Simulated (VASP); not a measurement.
# TlS (Pm-3m) in VASP: notebook, part 2 of 2

VASP 6.6.1. Earlier steps stand in the parts before.

**3. Single point, PBE (Tl replaced by Ga, lengths x 0.945, strained and moved within the space group)**

The input, INCAR:

```
PREC     = Accurate       # precision mode
ENCUT    = 520            # plane-wave cutoff, eV
EDIFF    = 1E-6           # SCF threshold, eV
ISMEAR   = 0              # smearing method
SIGMA    = 0.1            # smearing width, eV
LREAL    = False          # projectors in reciprocal space
LASPH    = True           # aspherical terms in the spheres
NELM     = 100            # most SCF steps
ALGO     = Normal         # electronic algorithm
ISIF     = 2              # what is computed and relaxed
LWAVE    = False          # write WAVECAR
LCHARG   = False          # write CHGCAR
GGA      = PE             # functional
NBANDS   = 16             # bands
```

The input, KPOINTS:

```
Automatic mesh
0
Gamma
  6 6 6
```

The input, POSCAR:

```
GaS
1.0
    3.4767852834      0.0000000000      0.0000000000
    0.0000000000      3.4767852834      0.0000000000
    0.0000000000      0.0000000000      3.4767852834
Ga S
1 1
Direct
    0.5000000000      0.5000000000      0.5000000000
    0.0000000000      0.0000000000      0.0000000000
```

Potentials or basis: VASP PAW PBE potentials, release 64 (Ga_d, S).

Command:

```bash
$ cat potpaw_PBE.64/Ga_d/POTCAR potpaw_PBE.64/S/POTCAR > POTCAR
$ mpirun -np 1 vasp_std > vasp.out
```

Wall time 9.9 s (1 thread of Intel Xeon 6975P-C (Granite Rapids), shared host); peak memory 0.15 GiB.

Results (log left out):

```yaml
Free_energy: -6.8502 eV
Pressure: -7.3 GPa
Band_gap_on_the_k_mesh: none (metal or under the smearing width)
```

Levels at points of the mesh, in eV from the Fermi level:
```csv
k point,band 6,band 7,band 8,band 9,band 10,band 11,band 12,band 13
"(0.00, 0.00, 0.00)",-12.99,-3.55,-1.16,-1.16,-1.16,5.87,5.87,8.00
"(0.50, 0.00, 0.00)",-12.00,-6.83,-0.25,-0.25,1.60,1.94,5.30,5.30
"(0.50, 0.50, 0.00)",-11.21,-4.15,-4.15,-3.79,0.15,5.72,5.72,7.40
"(0.50, 0.50, 0.50)",-10.79,-2.52,-2.52,-2.52,-1.84,0.81,0.81,0.81
```

**4. Single point, r2SCAN (functional r2SCAN, strained and moved within the space group)**

The input, POSCAR:

```
TlS
1.0
    3.4988045494      0.0000000000      0.0000000000
    0.0000000000      3.4988045494      0.0000000000
    0.0000000000      0.0000000000      3.4988045494
Tl S
1 1
Direct
    0.5000000000      0.5000000000      0.5000000000
    0.0000000000      0.0000000000      0.0000000000
```

The input, INCAR.step1:

```
SYSTEM = TlS
PREC = Accurate ; ENCUT = 520
ISMEAR = 0 ; SIGMA = 0.1
LREAL = .FALSE. ; LASPH = .TRUE.
NELM = 80 ; NBANDS = 16
GGA = PE ; ALGO = Normal
EDIFF = 1E-4 ; LWAVE = .TRUE.
LCHARG = .FALSE.
```

The input, INCAR.step2:

```
SYSTEM = TlS
PREC = Accurate ; ENCUT = 520
EDIFF = 1E-6 ; ISMEAR = 0
SIGMA = 0.1 ; LREAL = .FALSE.
LASPH = .TRUE. ; NELM = 80
ALGO = Normal ; ISIF = 2
LWAVE = .FALSE. ; LCHARG = .FALSE.
METAGGA = R2SCAN ; LMIXTAU = .TRUE.
NBANDS = 16 ; ISTART = 1
```

The input, KPOINTS:

```
regular mesh
0
G
  12 12 12
  0 0 0
```

Potentials or basis: VASP PAW PBE potentials, release 64 (Tl_d, S).

Command:

```bash
$ cat potpaw_PBE.64/Tl_d/POTCAR potpaw_PBE.64/S/POTCAR > POTCAR
$ cp INCAR.step1 INCAR
$ mpirun -np 1 vasp_std > vasp.out
$ cp INCAR.step2 INCAR
$ mpirun -np 1 vasp_std > vasp.out
```

OUTCAR:

```text
SYSTEM = TlS
   PREC = Accurate
   ENCUT = 520
   EDIFF = 1E-6
   ISMEAR = 0
   LREAL = .FALSE.
   LASPH = .TRUE.
   NELM = 80
   ISIF = 2
   METAGGA = R2SCAN
   ISTART = 1

 ion  position               nearest neighbor table
   1  0.500  0.500  0.500-   2 3.03   2 3.03   2 3.03   2 3.03   2 3.03   2 3.03   2 3.03   2 3.03

   2  0.000  0.000  0.000-   1 3.03   1 3.03   1 3.03   1 3.03   1 3.03   1 3.03   1 3.03   1 3.03

  LATTYP: Found a simple cubic cell.
 ALAT       =     3.4988045494

  Lattice vectors:
[... 647 lines left out ...]

  FORCE on cell =-STRESS in cart. coord.  units (eV):
  Direction    XX          YY          ZZ          XY          YZ          ZX
  --------------------------------------------------------------------------------------
  -------------------------------------------------------------------------------------
  Total        0.9890298      0.9890298      0.9890298      0.0000000      0.0000000     -0.0000000
  in kB       36.9965243     36.9965243     36.9965243      0.0000000      0.0000000     -0.0000000
  external PRESSURE =      36.9965243 kB  Pullay stress =       0.0000000 kB

 VOLUME and BASIS-vectors are now :
 -----------------------------------------------------------------------------
  energy-cutoff  :      520.00
  volume of cell :       42.83
      direct lattice vectors                 reciprocal lattice vectors
     3.498804549  0.000000000  0.000000000     0.285811907  0.000000000  0.000000000
     0.000000000  3.498804549  0.000000000     0.000000000  0.285811907  0.000000000
     0.000000000  0.000000000  3.498804549     0.000000000  0.000000000  0.285811907

 POSITION                                       TOTAL-FORCE (eV/Angst)
 -----------------------------------------------------------------------------------
      1.74940      1.74940      1.74940         0.000000      0.000000      0.000000
      0.00000      0.00000      0.00000         0.000000      0.000000      0.000000
 -----------------------------------------------------------------------------------
    total drift:                                0.000000      0.000000      0.000000

  FREE ENERGIE OF THE ION-ELECTRON SYSTEM (eV)
  ---------------------------------------------------
  free  energy   TOTEN  =       -61.2268506070 eV

  energy  without entropy=      -61.2208639534  energy(sigma->0) =      -61.22385728
```

OUTCAR.step1:

```text
SYSTEM = TlS
   PREC = Accurate
   ENCUT = 520
   ISMEAR = 0
   LREAL = .FALSE.
   LASPH = .TRUE.
[... 680 lines left out ...]
      1.74940      1.74940      1.74940         0.000000      0.000000      0.000000
      0.00000      0.00000      0.00000         0.000000      0.000000      0.000000
 -----------------------------------------------------------------------------------
    total drift:                                0.000000      0.000000      0.000000

  FREE ENERGIE OF THE ION-ELECTRON SYSTEM (eV)
  ---------------------------------------------------
  free  energy   TOTEN  =        -6.1952542134 eV

  energy  without entropy=       -6.1890191020  energy(sigma->0) =       -6.19213666
```

Wall time 74 s (1 thread of Intel Xeon 6975P-C (Granite Rapids), shared host); peak memory 0.19 GiB.

What came out:

```
Free energy            : -61.2269 eV
Pressure               : 3.7 GPa
Band gap on the k mesh : none (metal or under the smearing width)
```

Caveat: the PAW data sets were made with another functional, which shifts forces and pressure a little. The run has no spin-orbit coupling, so splittings on Tl are missing.

**5. Overview**

```csv
level,potentials or basis,cell,k mesh,gap on the mesh (eV),pressure (GPa)
PBE,"VASP PAW PBE potentials, release 64 (Tl_d, S)",strained and moved within a subgroup,12 × 12 × 12,none,4.2
PBE,"VASP PAW PBE potentials, release 64 (Ga_d, S)","Tl replaced by Ga, lengths x 0.945, strained and moved within the space group",6 × 6 × 6,none,-7.3
r2SCAN,"VASP PAW PBE potentials, release 64 (Tl_d, S)","functional r2SCAN, strained and moved within the space group",12 × 12 × 12,none,3.7
```

Alike in all rows: task single point; no spin polarisation; cutoff (eV) 520; smearing gaussian 0.1 eV.

Caveats: the PAW data sets were made with another functional, which shifts forces and pressure a little (some runs).

Total energies depend on the potentials used, so only differences within one code and one set of settings carry meaning.
